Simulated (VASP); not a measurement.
# Al2O3 (R3m) in VASP: further runs, part 2 of 2

VASP 6.6.1. The steps go on from the part before.

## 3. Relaxation of cell and atoms, PBE, target pressure 20 GPa, at which the enthalpy is minimised

The input, INCAR:

```
SYSTEM = Al2O3
PREC = Accurate
ENCUT = 600
EDIFF = 1E-6
ISMEAR = -1
SIGMA = 0.05
LREAL = .FALSE.
LASPH = .TRUE.
NELM = 60
ALGO = Fast
ISIF = 3
LWAVE = .FALSE.
LCHARG = .FALSE.
GGA = PE
IBRION = 2
NSW = 60
EDIFFG = -0.005
PSTRESS = 200
```

The input, KPOINTS:

```
Automatic mesh
0
G
  7 7 7
  0 0 0
```

The input, POSCAR:

```
Al2O3
1.0
    1.5008432480      0.8665122532      5.7667137800
   -1.5008432480      0.8665122532      5.7667137800
    0.0000000000     -1.7330245065      5.7667137800
Al O
2 3
Direct
    0.3067396100      0.3067396100      0.3067396100
    0.8070612800      0.8070612800      0.8070612800
    0.1934948100      0.1934948100      0.1934948100
    0.4178758700      0.4178758700      0.4178758700
    0.9718274100      0.9718274100      0.9718274100
```

Potentials or basis: VASP PAW PBE potentials, release 64 (Al, O).

Launch:

```bash
$ cat potpaw_PBE.64/Al/POTCAR potpaw_PBE.64/O/POTCAR > POTCAR
$ mpirun -np 1 vasp_std > vasp.out
```

OUTCAR:

```text
SYSTEM = Al2O3
   PREC = Accurate
   ENCUT = 600
   EDIFF = 1E-6
   ISMEAR = -1
   LREAL = .FALSE.
   LASPH = .TRUE.
   NELM = 60
   ISIF = 3
   GGA = PE
   IBRION = 2
   NSW = 60
   EDIFFG = -0.005
   PSTRESS = 200

 ion  position               nearest neighbor table
   1  0.307  0.307  0.307-   5 1.73   5 1.73   5 1.73   4 1.92   3 1.96   2 3.36   2 3.36   2 3.36

   2  0.807  0.807  0.807-   3 1.96   3 1.96   3 1.96   4 1.98   4 1.98   4 1.98   1 3.36   1 3.36
                             1 3.36
   3  0.193  0.193  0.193-   1 1.96   2 1.96   2 1.96   2 1.96
   4  0.418  0.418  0.418-   1 1.92   2 1.98   2 1.98   2 1.98
   5  0.972  0.972  0.972-   1 1.73   1 1.73   1 1.73

  LATTYP: Found a trigonal (rhomboedric) cell.
 ALAT       =     6.0214916558
 COS(alpha) =     0.8757511181

  Lattice vectors:

 A1 = (   1.5008432480,   0.8665122532,   5.7667137800)
 A2 = (  -1.5008432480,   0.8665122532,   5.7667137800)
 A3 = (   0.0000000000,  -1.7330245065,   5.7667137800)

Analysis of symmetry for initial positions (statically):
=====================================================================
 Subroutine PRICEL returns:
 Original cell was already a primitive cell.

 Routine SETGRP: Setting up the symmetry group for a
[... 294 lines left out ...]

  enthalpy is  TOTEN    =       -31.3931756536 eV   P V=        5.3558110178

[... ionic steps 4 to 11 ...]

--------------------------------------- Ionic step       12  -------------------------------------------

 number of electron      24.0000002 magnetization

------------------------ aborting loop because EDIFF is reached ----------------------------------------
[... 77 lines left out ...]
--------------------------------------- Ionic step       14  -------------------------------------------

 number of electron      24.0000002 magnetization

 Free energy of the ion-electron system (eV)
  ---------------------------------------------------
  ext. energy  EPLUGINS =         0.00000000
  ---------------------------------------------------
  free energy    TOTEN  =       -36.74634952 eV

  energy without entropy =      -36.74634952  energy(sigma->0) =      -36.74634952

 E-fermi :   7.8642     XC(G=0): -11.5916

 val. band max:        6.9127856082   @ k =   0.0000   0.0000   0.0000
 cond. band min:      11.6243862172   @ k =   0.0000   0.0000   0.0000
 fundamental gap:      4.7116006090
 Fermi energy:         7.8642396341

 k-point     1 :       0.0000    0.0000    0.0000
  band No.  band energies     occupation
      1     -13.2776      2.00000
      2     -11.3990      2.00000
      3     -10.2735      2.00000
      4       1.6622      2.00000
      5       2.2951      2.00000
      6       2.9454      2.00000
[... 433 lines left out ...]
      3      -9.8710      2.00000
      4       0.7575      2.00000
      5       1.5243      2.00000
      6       2.2738      2.00000
[... 8 lines left out ...]
     15      16.8326      0.00000
     16      18.6184      0.00000

 [... further k-points ...]

------------------------ aborting loop because EDIFF is reached ----------------------------------------

  FORCE on cell =-STRESS in cart. coord.  units (eV):
  Direction    XX          YY          ZZ          XY          YZ          ZX
  --------------------------------------------------------------------------------------
  -------------------------------------------------------------------------------------
  Total        5.3532585      5.3532585      5.3427847      0.0000000     -0.0000000      0.0000000
  in kB      200.0798479    200.0798479    199.6883892      0.0000000     -0.0000000      0.0000000
  external PRESSURE =      -0.0506383 kB  Pullay stress =     200.0000000 kB
[... 24 lines left out ...]
  energy  without entropy=      -36.7463495206  energy(sigma->0) =      -36.74634952

  enthalpy is  TOTEN    =       -31.3952274450 eV   P V=        5.3511220757

 reached required accuracy - stopping structural energy minimisation
```

OSZICAR:

```text
N       E                     dE             d eps       ncg     rms          rms(c)
DAV:   1     0.112246675922E+03    0.11225E+03   -0.14013E+04  1408   0.157E+03
DAV:   2    -0.371370350434E+02   -0.14938E+03   -0.14663E+03  1760   0.294E+02
DAV:   3    -0.415521174650E+02   -0.44151E+01   -0.44103E+01  1872   0.598E+01
[... 96 lines left out ...]
RMM:   2    -0.367462832327E+02    0.65290E-05   -0.30430E-05  1408   0.475E-02    0.512E-03
RMM:   3    -0.367462832332E+02   -0.51909E-09   -0.39284E-06  1098   0.163E-02
  13 F= -.31395228E+02 E0= -.31395228E+02  d E =-.184281E-04
       N       E                     dE             d eps       ncg     rms          rms(c)
DAV:   1    -0.367463495204E+02   -0.66288E-04   -0.19119E-06  1248   0.133E-02    0.609E-04
RMM:   2    -0.367463495206E+02   -0.20873E-09   -0.89699E-08   565   0.299E-03
  14 F= -.31395227E+02 E0= -.31395227E+02  d E =-.183079E-04
```

CONTCAR:

```text
Al2O3
   1.00000000000000
     1.4807519673883009    0.8549125469241700    5.6437814235405162
    -1.4807519673883009    0.8549125469241700    5.6437814235405162
     0.0000000000000000   -1.7098250939591382    5.6437814235423467
  Al              O
     2     3
Direct
     0.3065672407678248    0.3065672407678248    0.3065672407678247
     0.8070526942773090    0.8070526942773090    0.8070526942773087
     0.1938080026044643    0.1938080026044643    0.1938080026044647
     0.4177576268495500    0.4177576268495500    0.4177576268495498
     0.9718134155008556    0.9718134155008556    0.9718134155008556

  0.00000000E+00  0.00000000E+00  0.00000000E+00
  0.00000000E+00  0.00000000E+00  0.00000000E+00
  0.00000000E+00  0.00000000E+00  0.00000000E+00
  0.00000000E+00  0.00000000E+00  0.00000000E+00
  0.00000000E+00  0.00000000E+00  0.00000000E+00
```

Run time: 4.3 min. Hardware: 1 thread of Intel Xeon 6975P-C (Granite Rapids), shared host; peak memory 0.35 GiB.

Results:

- Free energy: -36.7463 eV
- Relaxed volume: 8.57 Å³/atom
- Relaxed cell: a = 5.897 Å, b = 5.897 Å, c = 5.897 Å, α = 29.09°, β = 29.09°, γ = 29.09°
- Space group after relaxing (to 0.05 Å): R3m (No. 160)
- Energy change on relaxing (the enthalpy is what falls): +35.4 meV/atom
- Ionic steps: 14
- Pressure after relaxing: 20.0 GPa
- Largest force after relaxing: 0.005 eV/Å
- Band gap on the k mesh: 4.71 eV, direct

Forces in eV/Å, atoms in the order of the input:
```
Al   0.000  0.000 -0.002
Al   0.000  0.000 -0.005
O    0.000  0.000  0.005
O    0.000  0.000 -0.001
O    0.000  0.000  0.003
```

Step by step:
| step | energy change (eV) | largest force (eV/Å) | pressure (GPa) | volume (Å³) |
| --- | --- | --- | --- | --- |
| 1 | 0.0000 | 0.0762 | 7.38 | 45.00 |
| 2 | 0.5974 | 0.2264 | 38.47 | 40.54 |
| 3 | 0.1743 | 0.1479 | 19.94 | 42.90 |
| 4 | 0.1794 | 0.1497 | 20.24 | 42.86 |
| 5 | 0.1818 | 0.0990 | 20.20 | 42.83 |
| 6 | 0.1807 | 0.0521 | 20.21 | 42.84 |
| 7 | 0.1734 | 0.0104 | 19.83 | 42.90 |
| 8 | 0.1742 | 0.0152 | 19.85 | 42.89 |
| 9 | 0.1783 | 0.0088 | 20.05 | 42.86 |
| 10 | 0.1772 | 0.0062 | 20.00 | 42.86 |
| 11 | 0.1771 | 0.0056 | 20.01 | 42.87 |
| 12 | 0.1757 | 0.0063 | 19.91 | 42.88 |
| 13 | 0.1770 | 0.0051 | 20.01 | 42.87 |
| 14 | 0.1769 | 0.0050 | 19.99 | 42.87 |

Final structure:
```cif
data_structure
_symmetry_space_group_name_H-M 'P 1'
_symmetry_Int_Tables_number 1
_cell_length_a 5.8971
_cell_length_b 5.8971
_cell_length_c 5.8971
_cell_angle_alpha 29.085
_cell_angle_beta 29.085
_cell_angle_gamma 29.085
_cell_volume 42.87
loop_
_atom_site_label
_atom_site_type_symbol
_atom_site_fract_x
_atom_site_fract_y
_atom_site_fract_z
_atom_site_occupancy
Al1 Al 0.30657 0.30657 0.30657 1
Al2 Al 0.80705 0.80705 0.80705 1
O1 O 0.19381 0.19381 0.19381 1
O2 O 0.41776 0.41776 0.41776 1
O3 O 0.97181 0.97181 0.97181 1
```

Levels at points of the mesh, in eV from the valence-band top:
| k point | band 9 | band 10 | band 11 | band 12 | band 13 | band 14 | band 15 | band 16 |
| --- | --- | --- | --- | --- | --- | --- | --- | --- |
| (0.00, 0.00, 0.00) | -2.10 | -1.13 | -1.13 | 0.00 | 4.71 | 7.95 | 8.27 | 12.88 |

Caveat: the cell is relaxed towards a set pressure, so the enthalpy falls and the energy may rise; an odd mesh through Γ misses points on the zone boundary, where band edges often lie.

## 4. Relaxation of cell and atoms, PBE, target pressure 30 GPa, at which the enthalpy is minimised

INCAR: that of step 3 with these lines changed.

```diff
@@ -17,2 +17,2 @@
 EDIFFG = -0.005
-PSTRESS = 200
+PSTRESS = 300
```

KPOINTS is that of step 3.

POSCAR is that of step 3.

Launch:

```bash
$ cat potpaw_PBE.64/Al/POTCAR potpaw_PBE.64/O/POTCAR > POTCAR
$ mpirun -np 1 vasp_std > vasp.out
```

Run time: 5 min. Hardware: 1 thread of Intel Xeon 6975P-C (Granite Rapids), shared host; peak memory 0.35 GiB.

Results (log left out):

| Property | Result |
| --- | --- |
| Free energy | -36.5334 eV |
| Relaxed volume | 8.30 Å³/atom |
| Relaxed cell | a = 5.823 Å, b = 5.823 Å, c = 5.823 Å, α = 29.17°, β = 29.17°, γ = 29.17° |
| Space group after relaxing (to 0.05 Å) | R3m (No. 160) |
| Energy change on relaxing (the enthalpy is what falls) | +78.0 meV/atom |
| Ionic steps | 13 |
| Pressure after relaxing | 30.0 GPa |
| Largest force after relaxing | 0.005 eV/Å |
| Band gap on the k mesh | 5.00 eV, direct |

Forces in eV/Å, atoms in the order of the input:
```
Al   0.000  0.000 -0.003
Al   0.000  0.000  0.000
O    0.000  0.000 -0.002
O    0.000  0.000  0.000
O    0.000  0.000  0.005
```

The path:
| step | energy change (eV) | largest force (eV/Å) | pressure (GPa) | volume (Å³) |
| --- | --- | --- | --- | --- |
| 1 | 0.0000 | 0.0762 | 7.38 | 45.00 |
| 2 | 1.7386 | 0.5062 | 74.24 | 37.22 |
| 3 | 0.3713 | 0.2446 | 29.36 | 41.62 |
| 4 | 0.3866 | 0.2493 | 30.02 | 41.54 |
| 5 | 0.3992 | 0.2528 | 30.55 | 41.47 |
| 6 | 0.4076 | 0.2107 | 30.62 | 41.41 |
| 7 | 0.4030 | 0.0796 | 30.56 | 41.43 |
| 8 | 0.3759 | 0.0151 | 29.42 | 41.57 |
| 9 | 0.3832 | 0.0305 | 29.71 | 41.53 |
| 10 | 0.3921 | 0.0188 | 30.07 | 41.48 |
| 11 | 0.3895 | 0.0086 | 30.00 | 41.50 |
| 12 | 0.3893 | 0.0083 | 30.00 | 41.50 |
| 13 | 0.3898 | 0.0049 | 30.00 | 41.49 |

Final structure:
```yaml
crystal:
  lattice:
    - [1.46627, 0.84655, 5.57158]
    - [-1.46627, 0.84655, 5.57158]
    - [0.00000, -1.69310, 5.57158]
  atoms:
    - { symbol: Al, position: [0.30651, 0.30651, 0.30651] }
    - { symbol: Al, position: [0.80704, 0.80704, 0.80704] }
    - { symbol: O, position: [0.19391, 0.19391, 0.19391] }
    - { symbol: O, position: [0.41772, 0.41772, 0.41772] }
    - { symbol: O, position: [0.97182, 0.97182, 0.97182] }
```

Levels at points of the mesh, in eV from the valence-band top:
```csv
k point,band 8,band 9,band 10,band 11,band 12,band 13,band 14,band 15,band 16
"(0.00, 0.00, 0.00)",-2.23,-2.23,-1.20,-1.20,0.00,5.00,8.11,8.56,13.12
```

Caveat: the cell is relaxed towards a set pressure, so the enthalpy falls and the energy may rise; an odd mesh through Γ misses points on the zone boundary, where band edges often lie. Expect the measured gap to be larger: semilocal functionals such as PBE lack the derivative discontinuity.

## 5. The reference run

An earlier run on the cell as given: functional PBE; potentials or basis VASP PAW PBE potentials, release 64 (Al, O); cutoff 520 eV; k mesh 10 × 10 × 10; occupations fermi-dirac, width 0.05 eV; no spin polarisation.

- Pressure: 7.7 GPa
- Largest force: 0.077 eV/Å
- Band gap on the k mesh: 4.30 eV, direct

## 6. The runs side by side

| task | cell | k mesh | cutoff (eV) | target pressure | gap on the mesh (eV) | pressure (GPa) |
| --- | --- | --- | --- | --- | --- | --- |
| relaxation of cell and atoms | relaxed to 10 GPa | 7 × 7 × 7 | 600 | 10 GPa | 4.39 | 10.0 |
| relaxation of cell and atoms | relaxed to 20 GPa | 7 × 7 × 7 | 600 | 20 GPa | 4.71 | 20.0 |
| relaxation of cell and atoms | relaxed to 30 GPa | 7 × 7 × 7 | 600 | 30 GPa | 5.00 | 30.0 |
| single point | as given | 10 × 10 × 10 | 520 | - | 4.30 | 7.7 |

Alike in all rows: level PBE; potentials or basis VASP PAW PBE potentials, release 64 (Al, O); no spin polarisation; smearing fermi-dirac 0.05 eV.

Caveats: the cell is relaxed towards a set pressure, so the enthalpy falls and the energy may rise (some runs); an odd mesh through Γ misses points on the zone boundary, where band edges often lie (some runs).

Absolute energies hang on the potentials; compare differences alone.
